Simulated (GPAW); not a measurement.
# BiTeBr (P3m1) in GPAW: notebook

One crystal, BiTeBr, is run at these levels: PBEsol, LDA, TB-mBJ; tasks: band structure, equation of state, single point.

Everything below comes from runs of GPAW 26.7.0. Logs are shortened: lines on timing, memory, paths and dates and some standing lists are left out, and cuts for length are marked. The log counts tension as positive stress, the text compression.

**Experimental background.**

“Strongly spin-orbit coupled two-dimensional electron gas emerging near the surface of polar semiconductors”, 2012, arxiv:1212.1552 quotes, for a bulk crystal of BiTeBr: band gap 0.6 eV (optical).

The runs below are set against these values where they give the same quantity.

## 1. Starting point

It takes space group P3m1 (No. 156, trigonal). The conventional cell has a = 4.310 Å, b = 4.310 Å, c = 6.808 Å, α = 90.00°, β = 90.00°, γ = 120.00°. Bi (site symmetry 3m) is surrounded by 3 Te at 3.03 Å and 3 Br at 3.11 Å. Te (site symmetry 3m) has 3 Bi at 3.03 Å as nearest neighbours. Around Br (site symmetry 3m) lie 3 Bi at 3.11 Å.

The cell is a database's computed one.

## 2. Band structure, PBEsol

run.py reads:

```python
from ase import Atoms
from ase.dft.bandgap import bandgap
from ase.io import write
from ase.units import GPa
from gpaw import GPAW, PW, setup_paths

setup_paths.insert(0, '.')

atoms = Atoms(['Bi', 'Te', 'Br'],
              cell=[[4.3096251506, 0.0, 0.0],
                    [-2.1548125753, 3.7322448612, 0.0],
                    [0.0, 0.0, 6.80777322]],
              scaled_positions=[[0.0, 0.0, 0.00614795],
                                [0.3333333333, 0.6666666667, 0.26093199],
                                [0.6666666667, 0.3333333333, 0.73292006]],
              pbc=True)

calc = GPAW(mode=PW(600),
            xc='PBEsol',
            kpts={'size': (6, 6, 3), 'gamma': True},
            occupations={'name': 'fermi-dirac', 'width': 0.05},
            nbands=25,
            convergence={'density': 1e-05, 'energy': 1e-05},
            maxiter=150,
            txt='gpaw.txt')
atoms.calc = calc
energy = atoms.get_potential_energy()
forces = atoms.get_forces()
stress = atoms.get_stress()
calc.write('gs.gpw')
write('result.traj', atoms)
print(f'Energy: {energy:.6f} eV')
print('Forces (eV/A):')
print(forces.round(4))
print('Stress (GPa):', (stress / GPa).round(3))
print('Fermi level:', round(calc.get_fermi_level(), 4), 'eV')
print(f'Gap: {bandgap(calc)[0]:.4f} eV, direct: {bandgap(calc, direct=True)[0]:.4f} eV')

path = atoms.cell.bandpath('GMKGALHA,LM,KH', npoints=60, eps=1e-4)
bs_calc = calc.fixed_density(kpts=path, symmetry='off', nbands=44,
                             convergence={'bands': 'CBM+6.0', 'eigenstates': 1e-6}, txt='bands.txt')
bs = bs_calc.band_structure()
bs.write('bs.json')
print(f'Gap on the path: {bandgap(bs_calc)[0]:.4f} eV')
```

Potentials or basis: PAW data sets generated in the run's folder for this functional, pw.

Launch:

```sh
gpaw-setup -f PBEsol Bi Br Te
OMP_NUM_THREADS=1 python run.py
```

gpaw.txt:

```text
__  _  _
 | _ |_)|_||  |
 |__||  | ||/\| - 26.7.0

Input parameters:
  mode=PW(ecut=600.0),
  convergence={'density': 1e-05, 'energy': 1e-05},
  kpts=MonkhorstPack(size=(6, 6, 3), gamma=True),
  maxiter=150,
  nbands=25,
  occupations=Occupations(name='fermi-dirac', width=0.05),
  xc=XC(name='PBEsol')

Diagonalizing LCAO Hamiltonian
Converting LCAO to pw mode

             Br

         Te

       Bi

Atoms  # Å, Bohr magnetons
|   | symbol |         x |        y |        z |    initial magnetic moments |
|---|--------|-----------|----------|----------|-----------------------------|
| 0 |     Bi |  0.000000 | 0.000000 | 0.041854 | ( 0.0000,  0.0000,  0.0000) |
| 1 |     Te | -0.000000 | 2.488163 | 1.776366 | ( 0.0000,  0.0000,  0.0000) |
| 2 |     Br |  2.154813 | 1.244082 | 4.989554 | ( 0.0000,  0.0000,  0.0000) |

Unit cell  # Å
| periodic |         x |        y |        z |  lengths |     angles |
|----------|-----------|----------|----------|----------|------------|
|      yes |  4.309625 | 0.000000 | 0.000000 | 4.309625 |  90.000000 |
|      yes | -2.154813 | 3.732245 | 0.000000 | 4.309625 |  90.000000 |
|      yes |  0.000000 | 0.000000 | 6.807773 | 6.807773 | 120.000000 |

Number of symmetries: 6
Symmetry operations  # r_c * U_cc + t_c -> r_c
|   | kind |            matrix            |
|---|------|------------------------------|
| 0 |  σ   |  1, 1, 0,  0,-1, 0,  0, 0, 1 |
| 1 |  E   |  1, 0, 0,  0, 1, 0,  0, 0, 1 |
| 2 |  C3  |  0, 1, 0, -1,-1, 0,  0, 0, 1 |
| 3 |  σ   |  0,-1, 0, -1, 0, 0,  0, 0, 1 |
| 4 |  σ   | -1, 0, 0,  1, 1, 0,  0, 0, 1 |
| 5 |  C3  | -1,-1, 0,  1, 0, 0,  0, 0, 1 |

BZ-sampling:
  Number of BZ points: 108
  Number of IBZ points: 17

  Monkhorst-Pack size: [6, 6, 3]
  Monkhorst-Pack shift: [0.08333333333333333, 0.08333333333333333, 0.0]

K-points  # in reciprocal-cell coordinates
|     |                                coordinates |     weight |
|-----|--------------------------------------------|------------|
|   0 | (  0.00000000,   0.00000000,   0.00000000) | 0.00925926 |
|   1 | (  0.00000000,   0.00000000,   0.33333333) | 0.01851852 |
|   2 | (  0.16666667,   0.00000000,  -0.33333333) | 0.05555556 |
|   3 | (  0.16666667,   0.00000000,   0.00000000) | 0.05555556 |
|   4 | (  0.16666667,   0.00000000,   0.33333333) | 0.05555556 |
|   5 | (  0.33333333,  -0.16666667,   0.00000000) | 0.05555556 |
|   6 | (  0.33333333,  -0.16666667,   0.33333333) | 0.11111111 |
|   7 | (  0.33333333,   0.00000000,  -0.33333333) | 0.05555556 |
|   8 | (  0.33333333,   0.00000000,   0.00000000) | 0.05555556 |
|   9 | (  0.33333333,   0.00000000,   0.33333333) | 0.05555556 |
| ... |                                            |            |
|  16 | (  0.50000000,   0.50000000,   0.33333333) | 0.05555556 |

Plane wave coefficients: 3693
Cutoff: 600.0 eV

Spin-components: 1 (collinear spins)
Bands:           25
Projectors:      16
Spin-degeneracy: 2
Datatype:        complex128

Parallelization:
  kpt:    1
  domain: 1
  band:   1

Density:
  Valence electrons: 28.0
  Components: 1
  Grid points: [25 25 40]
  Charge: 0.0  # |e|

Potential:
  Grid points: [25 25 40]

species:
  Bi:
    name:    Bismuth
    Z:       83.0
    valence: 15
    core:    68
    charge:  0.0  # [|e|]
    compensation charges:
      type: gauss
      rc: 0.38  # [Å]
      lmax: 2
    cutoffs:
      filter: 2.23  # [Å]
      core: 2.33  # [Å]
    projectors
    | kind |    occ | energy [eV] | rcut [Å] |
    |------|--------|-------------|----------|
    |   6s |  2.000 |     -14.443 |    1.286 |
    |   6p |  3.000 |      -4.606 |    1.275 |
    |   5d | 10.000 |     -27.097 |    1.349 |
    |    s |        |      12.769 |    1.286 |
    |    p |        |      22.605 |    1.275 |
    |    d |        |       0.114 |    1.349 |

    Using partial waves for Bi as LCAO basis

  Te:
    name:    Tellurium
    Z:       52.0
    valence: 6
    core:    46
    charge:  0.0  # [|e|]
    compensation charges:
      type: gauss
      rc: 0.36  # [Å]
      lmax: 2
    cutoffs:
      filter: 2.09  # [Å]
      core: 3.17  # [Å]
    projectors
    | kind |    occ | energy [eV] | rcut [Å] |
    |------|--------|-------------|----------|
    |   5s |  2.000 |     -15.132 |    1.180 |
    |   5p |  4.000 |      -5.970 |    1.196 |
    |    s |        |      12.080 |    1.180 |
    |    p |        |      21.241 |    1.196 |
    |    d |        |       0.000 |    1.238 |

    Using partial waves for Te as LCAO basis

  Br:
    name:    Bromine
    Z:       35.0
    valence: 7
    core:    28
    charge:  0.0  # [|e|]
    compensation charges:
      type: gauss
      rc: 0.35  # [Å]
      lmax: 2
    cutoffs:
      filter: 1.98  # [Å]
      core: 2.38  # [Å]
    projectors
    | kind |    occ | energy [eV] | rcut [Å] |
    |------|--------|-------------|----------|
    |   4s |  2.000 |     -20.120 |    1.111 |
    |   4p |  5.000 |      -7.856 |    1.111 |
    |    s |        |       7.091 |    1.111 |
    |    p |        |      19.355 |    1.111 |
    |    d |        |       0.000 |    1.111 |

    Using partial waves for Br as LCAO basis

Reference energy: -840261.161370  # eV

eigensolver:
[... 26 lines left out ...]
convergence criteria:
- Maximum integral of absolute [dens]ity change: 1e-05 electrons / valence electron
- Maximum [total energy] change in last 3 cyles: 1e-05 eV / valence electron
- Maximum integral of absolute [eigenst]ate change: 4e-08 eV^2 / valence electron
maximum number of iterations: 150

SCF iterations
|iter     | |      energy | eigst |  dens |
|---------|-|-------------|-------|-------|
|iter:   1| |  -12.178432 | -0.45 |       |
|iter:   2| |  -12.099626 | -2.39 | -1.28 |
|iter:   3| |  -11.898180 | -2.60 | -1.33 |
|iter:   4| |  -11.898524 | -3.48 | -1.78 |
|iter:   5| |  -11.894396 | -3.89 | -2.05 |
|iter:   6| |  -11.893141 | -4.35 | -2.29 |
|iter:   7| |  -11.893178 | -5.42 | -3.24 |
|iter:   8| |  -11.893198c| -5.90 | -3.64 |
|iter:   9| |  -11.893199c| -6.84 | -4.35 |
|iter:  10| |  -11.893199c| -8.00c| -4.86 |
|iter:  11| |  -11.893199c| -8.63c| -5.41c|

Converged in 11 steps
Energy contributions relative to reference atoms: (reference = -840261.161370)

Energy contributions:
  Kinetic:          26.370420
  Coulomb:         -26.410076
  Zero:             -1.334779
  External:          0.000000
  Xc:              -10.518764
  Entropy:          -0.000000
  Spinorbit:         0.000000
  ----------------------------
  Free energy:     -11.893199
  Extrapolated:    -11.893199

dipole moment: (-9.384372, -14.022289, -25.900490)  # |e|*Ang

Fermi level: 3.680
Eigenvalues  # (at kpt = [0.000, 0.000, 0.000])
| band index |      eig [eV] | occ [0-2] |
|------------|---------------|-----------|
|          0 |       -19.601 |     2.000 |
|        ... |               |           |
|          6 |        -8.746 |     2.000 |
|          7 |        -5.169 |     2.000 |
|          8 |         1.182 |     2.000 |
|          9 |         1.299 |     2.000 |
|         10 |         1.299 |     2.000 |
|         11 |         2.329 |     2.000 |
[... 8 lines left out ...]
|         20 |        10.860 |     0.000 |
|         21 |        10.860 |     0.000 |
|        ... |               |           |
|         24 |        12.651 |     0.000 |

Gap: 1.386 eV
Transition (v -> c):
  (s=0, k=4, n=13, [0.17, 0.00, 0.33]) -> (s=0, k=1, n=14, [0.00, 0.00, 0.33])
Direct/indirect transitions are different
Direct gap: 1.475 eV
Transition at: (s=0, k=1, n=13, [0.00, 0.00, 0.33])

Forces  # eV/Ang
|        x |        y |        z |
|----------|----------|----------|
| -0.00000 | -0.00000 | -0.01046 |  # Bi   0
| -0.00000 | -0.00000 | -0.09528 |  # Te   1
|  0.00000 |  0.00000 |  0.10574 |  # Br   2

Stress tensor  # eV/Ang^3
|        x |        y |        z |
|----------|----------|----------|
| 0.007440 | 0.000000 | 0.000000 |
| 0.000000 | 0.007440 | 0.000000 |
| 0.000000 | 0.000000 | 0.006756 |

# Writing to gs.gpw (mode='')
```

It took 97 s on 1 thread of Arm Neoverse V2, shared host; peak memory 0.45 GiB.

Results:

| Quantity | Value |
| --- | --- |
| Free energy | -11.8932 eV |
| Pressure | -1.2 GPa |
| Largest force | 0.106 eV/Å |
| Band gap on the k mesh | 1.39 eV, indirect (least direct gap 1.48 eV) |
| Band gap along the path | 1.14 eV, indirect (least direct gap 1.19 eV) |

Forces on the atoms (eV/Å):
```
Bi   0.000  0.000 -0.010
Te   0.000  0.000 -0.095
Br   0.000  0.000  0.106
```

Levels at the corners of the path, in eV from the valence-band top:
```csv
point,band 12,band 13,band 14,band 15,band 16,band 17
Γ,-0.76,-0.59,-0.59,1.52,2.38,2.38
M,-1.95,-0.96,-0.62,1.91,3.02,3.95
K,-2.07,-1.68,-1.06,3.26,3.91,3.93
Γ,-0.76,-0.59,-0.59,1.52,2.38,2.38
A,-0.51,-0.51,-0.05,1.14,2.20,2.20
L,-1.51,-1.26,-1.10,2.52,2.86,3.44
H,-1.25,-0.84,-0.48,2.22,3.08,3.48
A,-0.51,-0.51,-0.05,1.14,2.20,2.20
L,-1.51,-1.26,-1.10,2.52,2.86,3.44
M,-1.95,-0.96,-0.62,1.91,3.02,3.95
K,-2.07,-1.68,-1.06,3.26,3.91,3.93
H,-1.25,-0.84,-0.48,2.22,3.08,3.48
```

Caveat: spin-orbit coupling is left out, which as a rule narrows the gap of such compounds by several tenths of an eV; the mesh misses the band edges, which the band path finds closer together; this functional lacks dispersion, which binds the layers, so the pressure and a relaxed spacing across them are unreliable.

## 3. Band structure, LDA

Edit run.py of step 2 so:

```diff
@@ -4,5 +4,3 @@
 from ase.units import GPa
-from gpaw import GPAW, PW, setup_paths
-
-setup_paths.insert(0, '.')
+from gpaw import GPAW, PW
 
@@ -18,3 +16,3 @@
 calc = GPAW(mode=PW(600),
-            xc='PBEsol',
+            xc='LDA',
             kpts={'size': (6, 6, 3), 'gamma': True},
```

Potentials or basis: the program's PAW data sets (release 1.2.1) made for this functional, pw.

Launch:

```sh
OMP_NUM_THREADS=1 python run.py
```

gpaw.txt:

```text
__  _  _
 | _ |_)|_||  |
 |__||  | ||/\| - 26.7.0

Input parameters:
  mode=PW(ecut=600.0),
  convergence={'density': 1e-05, 'energy': 1e-05},
  kpts=MonkhorstPack(size=(6, 6, 3), gamma=True),
  maxiter=150,
  nbands=25,
  occupations=Occupations(name='fermi-dirac', width=0.05),
  xc=XC(name='LDA')

Diagonalizing LCAO Hamiltonian
Converting LCAO to pw mode

             Br

         Te

       Bi

Atoms  # Å, Bohr magnetons
|   | symbol |         x |        y |        z |    initial magnetic moments |
|---|--------|-----------|----------|----------|-----------------------------|
| 0 |     Bi |  0.000000 | 0.000000 | 0.041854 | ( 0.0000,  0.0000,  0.0000) |
| 1 |     Te | -0.000000 | 2.488163 | 1.776366 | ( 0.0000,  0.0000,  0.0000) |
| 2 |     Br |  2.154813 | 1.244082 | 4.989554 | ( 0.0000,  0.0000,  0.0000) |

Unit cell  # Å
| periodic |         x |        y |        z |  lengths |     angles |
|----------|-----------|----------|----------|----------|------------|
|      yes |  4.309625 | 0.000000 | 0.000000 | 4.309625 |  90.000000 |
|      yes | -2.154813 | 3.732245 | 0.000000 | 4.309625 |  90.000000 |
|      yes |  0.000000 | 0.000000 | 6.807773 | 6.807773 | 120.000000 |

Number of symmetries: 6
Symmetry operations  # r_c * U_cc + t_c -> r_c
|   | kind |            matrix            |
|---|------|------------------------------|
| 0 |  σ   |  1, 1, 0,  0,-1, 0,  0, 0, 1 |
| 1 |  E   |  1, 0, 0,  0, 1, 0,  0, 0, 1 |
| 2 |  C3  |  0, 1, 0, -1,-1, 0,  0, 0, 1 |
| 3 |  σ   |  0,-1, 0, -1, 0, 0,  0, 0, 1 |
| 4 |  σ   | -1, 0, 0,  1, 1, 0,  0, 0, 1 |
| 5 |  C3  | -1,-1, 0,  1, 0, 0,  0, 0, 1 |

BZ-sampling:
  Number of BZ points: 108
  Number of IBZ points: 17

  Monkhorst-Pack size: [6, 6, 3]
  Monkhorst-Pack shift: [0.08333333333333333, 0.08333333333333333, 0.0]

K-points  # in reciprocal-cell coordinates
|     |                                coordinates |     weight |
|-----|--------------------------------------------|------------|
|   0 | (  0.00000000,   0.00000000,   0.00000000) | 0.00925926 |
|   1 | (  0.00000000,   0.00000000,   0.33333333) | 0.01851852 |
|   2 | (  0.16666667,   0.00000000,  -0.33333333) | 0.05555556 |
|   3 | (  0.16666667,   0.00000000,   0.00000000) | 0.05555556 |
|   4 | (  0.16666667,   0.00000000,   0.33333333) | 0.05555556 |
|   5 | (  0.33333333,  -0.16666667,   0.00000000) | 0.05555556 |
|   6 | (  0.33333333,  -0.16666667,   0.33333333) | 0.11111111 |
|   7 | (  0.33333333,   0.00000000,  -0.33333333) | 0.05555556 |
|   8 | (  0.33333333,   0.00000000,   0.00000000) | 0.05555556 |
|   9 | (  0.33333333,   0.00000000,   0.33333333) | 0.05555556 |
| ... |                                            |            |
|  16 | (  0.50000000,   0.50000000,   0.33333333) | 0.05555556 |

Plane wave coefficients: 3693
Cutoff: 600.0 eV

[... 89 lines left out ...]
    |    p |        |      19.208 |    1.111 |
    |    d |        |       0.000 |    1.111 |

    Using partial waves for Br as LCAO basis

Reference energy: -839988.388206  # eV

eigensolver:
  PPCG
  Converge bands: occupied
  niter=2

density mixing:
  MSR1-Mixer
  Pratt-step length: 0.05
  Maximum mixing coefficient: 0.75
  Old densities: 10
  SVD Regularization: 0.005
  Good broyden scale: 1.0
  Trust region scale: 1.0
  Backstep threshold: 4.0
  History deletion threshold: 6.0
  Fourier metric: weight=20.0, sigma=0.015

occupation numbers:
  Fermi-Dirac:
    width: 0.0500  # eV

poisson solver:
  ecut: 4800.0  # eV

xc functional:
  name: None

convergence criteria:
- Maximum integral of absolute [dens]ity change: 1e-05 electrons / valence electron
- Maximum [total energy] change in last 3 cyles: 1e-05 eV / valence electron
- Maximum integral of absolute [eigenst]ate change: 4e-08 eV^2 / valence electron
maximum number of iterations: 150

SCF iterations
|iter     | |      energy | eigst |  dens |
|---------|-|-------------|-------|-------|
|iter:   1| |  -12.980330 | -0.43 |       |
|iter:   2| |  -12.899522 | -2.38 | -1.28 |
|iter:   3| |  -12.688551 | -2.63 | -1.33 |
|iter:   4| |  -12.686521 | -3.50 | -1.78 |
|iter:   5| |  -12.681300 | -3.90 | -2.04 |
|iter:   6| |  -12.679831 | -4.38 | -2.29 |
|iter:   7| |  -12.679868 | -5.44 | -3.24 |
|iter:   8| |  -12.679889c| -5.84 | -3.66 |
|iter:   9| |  -12.679890c| -6.78 | -4.35 |
|iter:  10| |  -12.679891c| -8.09c| -4.82 |
|iter:  11| |  -12.679891c| -8.62c| -5.42c|

Converged in 11 steps
Energy contributions relative to reference atoms: (reference = -839988.388206)

Energy contributions:
  Kinetic:          24.706363
  Coulomb:         -24.942705
  Zero:             -1.274947
  External:          0.000000
  Xc:              -11.168601
  Entropy:          -0.000000
  Spinorbit:         0.000000
  ----------------------------
  Free energy:     -12.679891
  Extrapolated:    -12.679891

dipole moment: (-9.391831, -14.076922, -25.977069)  # |e|*Ang

Fermi level: 3.464
Eigenvalues  # (at kpt = [0.000, 0.000, 0.000])
| band index |      eig [eV] | occ [0-2] |
|------------|---------------|-----------|
|          0 |       -19.728 |     2.000 |
|        ... |               |           |
|          6 |        -8.981 |     2.000 |
|          7 |        -5.440 |     2.000 |
|          8 |         0.983 |     2.000 |
|          9 |         1.133 |     2.000 |
|         10 |         1.133 |     2.000 |
|         11 |         2.125 |     2.000 |
[... 8 lines left out ...]
|         20 |        10.721 |     0.000 |
|         21 |        10.721 |     0.000 |
|        ... |               |           |
|         24 |        12.426 |     0.000 |

Gap: 1.335 eV
Transition (v -> c):
  (s=0, k=4, n=13, [0.17, 0.00, 0.33]) -> (s=0, k=1, n=14, [0.00, 0.00, 0.33])
Direct/indirect transitions are different
Direct gap: 1.431 eV
Transition at: (s=0, k=1, n=13, [0.00, 0.00, 0.33])

Forces  # eV/Ang
|        x |        y |        z |
|----------|----------|----------|
|  0.00000 | -0.00000 |  0.03274 |  # Bi   0
| -0.00000 | -0.00000 | -0.20429 |  # Te   1
|  0.00000 |  0.00000 |  0.17159 |  # Br   2

Stress tensor  # eV/Ang^3
|        x |        y |        z |
|----------|----------|----------|
| 0.014543 | 0.000000 | 0.000000 |
| 0.000000 | 0.014543 | 0.000000 |
| 0.000000 | 0.000000 | 0.015013 |

# Writing to gs.gpw (mode='')
```

bands.txt:

```text
Diagonalizing LCAO Hamiltonian
Converting LCAO to pw mode
convergence criteria:
- Maximum integral of absolute [eigenst]ate change: 1e-06 eV^2 / valence electron
maximum number of iterations: 150

SCF iterations
|iter     | |      energy | eigst |  dens |
|---------|-|-------------|-------|-------|
|iter:   1| |             | +0.67 |       |
[... 65 lines left out ...]
         [0.5       , 0.        , 0.125     ],
         [0.5       , 0.        , 0.        ],
         [0.33333333, 0.33333333, 0.        ],
         [0.33333333, 0.33333333, 0.1       ],
         [0.33333333, 0.33333333, 0.2       ],
         [0.33333333, 0.33333333, 0.3       ],
         [0.33333333, 0.33333333, 0.4       ],
         [0.33333333, 0.33333333, 0.5       ]])),
  maxiter=150,
  nbands=44,
  occupations=Occupations(name='fermi-dirac', width=0.05),
  symmetry=Symmetry(point_group=False, time_reversal=False),
  xc=XC(name='LDA')
```

Run time: 93 s. Hardware: 1 thread of Arm Neoverse V2, shared host; peak memory 0.44 GiB.

What came out:

```yaml
Free_energy: -12.6799 eV
Pressure: -2.4 GPa
Largest_force: 0.204 eV/Å
Band_gap_on_the_k_mesh: 1.33 eV, indirect (least direct gap 1.43 eV)
Band_gap_along_the_path: 1.08 eV, indirect (least direct gap 1.13 eV)
```

Forces in eV/Å, atoms in the order of the input:
```
Bi   0.000  0.000  0.033
Te   0.000  0.000 -0.204
Br   0.000  0.000  0.172
```

Levels at the corners of the path, in eV from the valence-band top:
```
point  band 12  band 13  band 14  band 15  band 16  band 17
    Γ    -0.77    -0.59    -0.59     1.49     2.35     2.35
    M    -1.96    -0.94    -0.61     1.87     2.98     3.91
    K    -2.06    -1.67    -1.07     3.23     3.87     3.89
    Γ    -0.77    -0.59    -0.59     1.49     2.35     2.35
    A    -0.50    -0.50    -0.05     1.08     2.17     2.17
    L    -1.52    -1.25    -1.08     2.49     2.82     3.40
    H    -1.22    -0.82    -0.48     2.18     3.02     3.43
    A    -0.50    -0.50    -0.05     1.08     2.17     2.17
    L    -1.52    -1.25    -1.08     2.49     2.82     3.40
    M    -1.96    -0.94    -0.61     1.87     2.98     3.91
    K    -2.06    -1.67    -1.07     3.23     3.87     3.89
    H    -1.22    -0.82    -0.48     2.18     3.02     3.43
```

Caveat: spin-orbit coupling is left out, which as a rule narrows the gap of such compounds by several tenths of an eV; the mesh misses the band edges, which the band path finds closer together.

[end of part 1 of 2]
